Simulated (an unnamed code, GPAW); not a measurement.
# KCl with PBE in single-zeta orbitals from a Python script

These are simulated results from GPAW 26.7.0, not measurements. The cell began as a measured structure and was relaxed with r2SCAN in plane waves (unnamed code). All runs are without spin polarisation.

It is cubic, Fm-3m (No. 225); conventional cell a = 6.290 Å, 31.10 Å³ an atom. K is surrounded by 6 Cl at 3.14 Å; Cl is surrounded by 6 K at 3.14 Å.

The basis is minimal: single zeta, one radial function for each shell that the log's basis lists. It describes the filled bands fairly and the empty ones poorly.

Input script:

```python
import json
from ase import Atoms
from gpaw import GPAW, PW, FermiDirac

atoms = Atoms(['K', 'Cl'],
              cell=[[-0.0, 3.144847, 3.144847], [3.144847, 0.0, 3.144847], [3.144847, 3.144847, 0.0]],
              scaled_positions=[[0.0, -0.0, -0.0], [0.5, 0.5, 0.5]],
              pbc=True)
calc = GPAW(mode='lcao', basis='sz(dzp)', h=0.2, xc='PBE', kpts={'size': (4, 4, 4), 'gamma': True},
            occupations=FermiDirac(0.02), maxiter=100, legacy_gpaw=True, txt='gpaw.txt')
atoms.calc = calc
res = {'energy': atoms.get_potential_energy(force_consistent=True)}
res['electrons'] = calc.get_number_of_electrons()
res['k'] = calc.get_ibz_k_points().tolist()
res['levels'] = [calc.get_eigenvalues(kpt=i).tolist() for i in range(len(res['k']))]
points = [[0.0, 0.0, 0.0], [0.5, 0.0, 0.5], [0.625, 0.25, 0.625], [0.375, 0.375, 0.75], [0.5, 0.5, 0.5], [0.5, 0.25, 0.75]]
bands = calc.fixed_density(kpts=points, symmetry='off', txt='bands.txt')
res['points'] = [bands.get_eigenvalues(kpt=i).tolist() for i in range(len(points))]
json.dump(res, open('results.json', 'w'))
print('free energy (eV):', round(res['energy'], 5))
```

Command: `python run.py`.

The log gpaw.txt, trimmed of paths, versions and times, then the last line on the terminal. An iter line gives the energy in eV and the logarithms of the changes of orbitals (plane waves alone) and density (c: converged):

```
___ ___ ___ _ _ _
 |   |   |_  | | | |

 | | | | | . | | | |

 |__ |  _|___|_____|  26.7.0
 |___|_|

Input parameters:
  basis: sz(dzp)
  h: 0.2
  kpts: {gamma: True,
         size: (4, 4, 4)}
  maxiter: 100
  mode: lcao
  occupations: {fixmagmom: False,
                name: fermi-dirac,
                width: 0.02}
  xc: PBE

System changes: positions, numbers, cell, pbc, initial_charges, initial_magmoms

Initialize ...

species:
  K:
    name:    Potassium
    Z:       19.0
    valence: 9
    core:    10
    charge:  0.0  # [|e|]
    compensation charges:
      type: gauss
      rc: 0.35  # [Å]
      lmax: 2
    cutoffs:
      filter: 1.91  # [Å]
      core: 1.27  # [Å]
    projectors
    | kind |    occ | energy [eV] | rcut [Å] |

    |------|--------|-------------|----------|

    |   3s |  2.000 |     -35.338 |    1.122 |

    |   4s |  1.000 |      -2.319 |    1.122 |

    |   3p |  6.000 |     -18.813 |    1.106 |

    |    p |        |       8.398 |    1.106 |

    |    d |        |       0.000 |    0.937 |

    LCAO basis set for K:
      Name: sz(dzp)
      Number of radial functions: 4
      Number of spherical harmonics: 8
        l=0, rc=4.2656 Bohr: 3s-sz confined orbital
        l=0, rc=13.1094 Bohr: 4s-sz confined orbital
        l=1, rc=5.0312 Bohr: 3p-sz confined orbital
        l=1, rc=16.0000 Bohr: 4p-sz confined orbital
      Number of RI-basis functions 0

  Cl:
    name:    Chlorine
    Z:       17.0
    valence: 7
    core:    10
    charge:  0.0  # [|e|]
    compensation charges:
      type: gauss
      rc: 0.25  # [Å]
      lmax: 2
    cutoffs:
      filter: 1.40  # [Å]
      core: 1.49  # [Å]
    projectors
    | kind |    occ | energy [eV] | rcut [Å] |

    |------|--------|-------------|----------|

    |   3s |  2.000 |     -20.689 |    0.794 |

    |   3p |  5.000 |      -8.594 |    0.794 |

    |    s |        |       6.523 |    0.794 |

    |    p |        |      18.617 |    0.794 |

    |    d |        |       0.000 |    0.794 |

    LCAO basis set for Cl:
      Name: sz(dzp)
      Number of radial functions: 2
      Number of spherical harmonics: 4
        l=0, rc=5.1719 Bohr: 3s-sz confined orbital
        l=1, rc=6.2656 Bohr: 3p-sz confined orbital
      Number of RI-basis functions 0

Reference energy: -28937.202614  # eV

Spin-paired calculation

Convergence criteria:
 Maximum [total energy] change in last 3 cyles: 0.0005 eV / valence electron
 Maximum integral of absolute [dens]ity change: 0.0001 electrons / valence electron
 Maximum integral of absolute [eigenst]ate change: 4e-08 eV^2 / valence electron
 Maximum number of scf [iter]ations: 100
 (Square brackets indicate name in SCF output, whereas a 'c' in
 the SCF output indicates the quantity has converged.)

Symmetries present (total): 48

  ( 1  0  0)  ( 1  0  0)  ( 1  0  0)  ( 1  0  0)  ( 1  0 -1)  ( 1  0 -1)
  ( 1  0 -1)  ( 1 -1  0)  ( 0  1  0)  ( 0  0  1)  ( 1  0  0)  ( 1 -1  0)
  ( 1 -1  0)  ( 1  0 -1)  ( 0  0  1)  ( 0  1  0)  ( 1 -1  0)  ( 1  0  0)

  ( 1  0 -1)  ( 1  0 -1)  ( 1 -1  0)  ( 1 -1  0)  ( 1 -1  0)  ( 1 -1  0)
  ( 0  1 -1)  ( 0  0 -1)  ( 1  0  0)  ( 1  0 -1)  ( 0 -1  1)  ( 0 -1  0)
  ( 0  0 -1)  ( 0  1 -1)  ( 1  0 -1)  ( 1  0  0)  ( 0 -1  0)  ( 0 -1  1)

  ( 0  1  0)  ( 0  1  0)  ( 0  1  0)  ( 0  1  0)  ( 0  1 -1)  ( 0  1 -1)
  ( 1  0  0)  ( 0  1 -1)  ( 0  0  1)  (-1  1  0)  ( 1  0 -1)  ( 0  1  0)
  ( 0  0  1)  (-1  1  0)  ( 1  0  0)  ( 0  1 -1)  ( 0  0 -1)  (-1  1  0)

  ( 0  1 -1)  ( 0  1 -1)  ( 0  0  1)  ( 0  0  1)  ( 0  0  1)  ( 0  0  1)
  ( 0  0 -1)  (-1  1  0)  ( 1  0  0)  ( 0  1  0)  ( 0 -1  1)  (-1  0  1)
  ( 1  0 -1)  ( 0  1  0)  ( 0  1  0)  ( 1  0  0)  (-1  0  1)  ( 0 -1  1)

  ( 0  0 -1)  ( 0  0 -1)  ( 0  0 -1)  ( 0  0 -1)  ( 0 -1  1)  ( 0 -1  1)
  ( 1  0 -1)  ( 0  1 -1)  ( 0 -1  0)  (-1  0  0)  ( 1 -1  0)  ( 0  0  1)
  ( 0  1 -1)  ( 1  0 -1)  (-1  0  0)  ( 0 -1  0)  ( 0 -1  0)  (-1  0  1)

  ( 0 -1  1)  ( 0 -1  1)  ( 0 -1  0)  ( 0 -1  0)  ( 0 -1  0)  ( 0 -1  0)
  ( 0 -1  0)  (-1  0  1)  ( 1 -1  0)  ( 0  0 -1)  ( 0 -1  1)  (-1  0  0)
  ( 1 -1  0)  ( 0  0  1)  ( 0 -1  1)  (-1  0  0)  ( 1 -1  0)  ( 0  0 -1)

  (-1  1  0)  (-1  1  0)  (-1  1  0)  (-1  1  0)  (-1  0  1)  (-1  0  1)
  ( 0  1  0)  ( 0  1 -1)  (-1  0  1)  (-1  0  0)  ( 0  0  1)  ( 0 -1  1)
  ( 0  1 -1)  ( 0  1  0)  (-1  0  0)  (-1  0  1)  ( 0 -1  1)  ( 0  0  1)

  (-1  0  1)  (-1  0  1)  (-1  0  0)  (-1  0  0)  (-1  0  0)  (-1  0  0)
  (-1  1  0)  (-1  0  0)  ( 0  0 -1)  ( 0 -1  0)  (-1  1  0)  (-1  0  1)
  (-1  0  0)  (-1  1  0)  ( 0 -1  0)  ( 0  0 -1)  (-1  0  1)  (-1  1  0)

64 k-points: 4 x 4 x 4 Monkhorst-Pack grid + [1/8,1/8,1/8]
8 k-points in the irreducible part of the Brillouin zone
       k-points in crystal coordinates                weights
   0:     0.00000000    0.00000000    0.00000000          1/64
   1:     0.25000000    0.25000000    0.00000000          6/64
   2:     0.25000000    0.25000000    0.25000000          8/64
   3:     0.50000000    0.25000000   -0.25000000          6/64
   4:     0.50000000    0.25000000    0.25000000         12/64
   5:     0.50000000    0.50000000    0.00000000          3/64
   6:     0.50000000    0.50000000    0.25000000         24/64
   7:     0.50000000    0.50000000    0.50000000          4/64

Wave functions: LCAO
  Diagonalizer: Serial LAPACK
  Atomic Correction: dense with blas
  Data-type: complex

Occupation numbers: Fermi-Dirac:
  width: 0.0200  # eV

Eigensolver
   LCAO using direct dense diagonalizer

Densities:
  Coarse grid: 20*20*20 grid
  Fine grid: 40*40*40 grid
  Total Charge: 0.000000

Density mixing:
  Method: separate
  Backend: msr1
  Linear mixing parameter: 0.05
  old densities: 10
  Width of damping distribution: 1.1
  Damping of long wavelength oscillations: 20

Hamiltonian:
  XC and Coulomb potentials evaluated on a 40*40*40 grid
  Using the PBE Exchange-Correlation functional
  Interpolation: tri-quintic (5. degree polynomial)
  Poisson solver: FastPoissonSolver using
    Stencil: 12*3+1=37 point O(h^6) finite-difference Laplacian
    FFT axes: [np.int64(0), np.int64(1), np.int64(2)]
    FST axes: []

XC parameters: PBE with 2 nearest neighbor stencil

Total number of cores used: 1

Number of atoms: 2
Number of atomic orbitals: 12
Number of bands in calculation: 9
Number of valence electrons: 16
Bands to converge: occupied
Positions:
   0 K      0.000000    0.000000    0.000000    ( 0.0000,  0.0000,  0.0000)
   1 Cl     3.144847    3.144847    3.144847    ( 0.0000,  0.0000,  0.0000)

Unit cell:
           periodic     x           y           z      points  spacing
  1. axis:    yes   -0.000000    3.144847    3.144847    20     0.1816
  2. axis:    yes    3.144847    0.000000    3.144847    20     0.1816
  3. axis:    yes    3.144847    3.144847    0.000000    20     0.1816

  Lengths:   4.447485   4.447485   4.447485
  Angles:   60.000000  60.000000  60.000000

Effective grid spacing dv^(1/3) = 0.1981

iter:   1    -6.111280        c
iter:   2    -6.083243        c -1.38
iter:   3    -5.958432        c -1.41
iter:   4    -5.960166        c -2.06
iter:   5    -5.961186c       c -2.32
iter:   6    -5.961158c       c -3.38
iter:   7    -5.961153c       c -3.83
iter:   8    -5.961153c       c -5.04c

Converged after 8 iterations.

Energy contributions relative to reference atoms: (reference = -28937.202614)

Kinetic:        +13.172450
Potential:      -11.798067
External:        +0.000000
XC:              -7.597090
Entropy (-ST):   -0.000000
Local:           +0.261554
SIC:             +0.000000
--------------------------
Free energy:     -5.961153
Extrapolated:    -5.961153

Showing only first 2 kpts
 Kpt  Band  Eigenvalues  Occupancy
  0     6      0.18100    2.00000
  0     7      0.18259    2.00000
  0     8      4.94091    0.00000

  1     6      0.03396    2.00000
  1     7      0.03494    2.00000
  1     8      6.61978    0.00000

Fermi level: 1.91772

Gap: 4.758 eV
Transition (v -> c):
  (s=0, k=0, n=7, [0.00, 0.00, 0.00]) -> (s=0, k=0, n=8, [0.00, 0.00, 0.00])
No difference between direct/indirect transitions

free energy (eV): -5.96115
```

The gap in the log is over the mesh alone; results.json adds the listed points. PBE in single-zeta orbitals gives a gap of 4.76 eV. On the same cell, plane-wave PBE (unnamed code, 8×8×8 k points and the special points) gives a gap of 5.19 eV and r2SCAN a gap of 5.83 eV; on shared hosts these took about 1.1 and 2.6 core-seconds on the 2-atom cell. Semilocal gaps usually lie below measured ones.
